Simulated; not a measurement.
Compressing SrC₂: a fit and a missing row

SrC₂, C2/c, a = 7.042 Å, b = 4.451 Å, c = 7.719 Å, β = 107.2°. The structure is a COD entry; whether it is the stable form wasn't checked. The program: r2SCAN, PAW, 500 eV, Γ-centred 6×6×4 mesh on 6 atoms, Gaussian smearing 0.02 eV; no spin polarisation. Shape and atoms are relaxed at each volume; pressure is positive in compression.

```
V (Å³/atom) P (GPa)
     16.948        ?
     17.525     5.35
     18.103     3.29
     18.681     1.55
     19.259     0.00
     19.837    -1.33
     20.414    -2.43
     21.185    -3.77
```

Question: Take V0 = 19.259 Å³/atom, fit the third-order Birch–Murnaghan form to the other rows, and predict the missing pressure.

Answer: With the Eulerian strain f = ½[(V0/V)^(2/3) − 1] and y = P/[3f(1 + 2f)^(5/2)], the form is the line y = B0 + 1.5 B0 (B0′ − 4) f. Rows (f, y): 0.03246, 46.9; 0.02107, 46.9; 0.01026, 47.9; -0.00976, 47.7; -0.01904, 46.9; -0.03078, 47.9. Means f = 0.0007017, y = 47.367; Σ(Δf)² = 0.003005, ΣΔfΔy = -0.03029; the slope is their ratio. y = 47.37 − 10.08 f GPa, so B0 = 47.4 GPa and B0′ = 4 + 2 × (-10.08)/(3 × 47.37) = 3.86. At V = 16.948, f = 0.04448, y = 46.92 and P = 7.75 GPa. The run gave 7.78 GPa, so the fit is 0.03 GPa too low, within twice the rms miss on the fitted rows (0.02 GPa).

Cost: 8 runs of about 18 core-minutes in all, on Arm Neoverse V1 (shared hosts).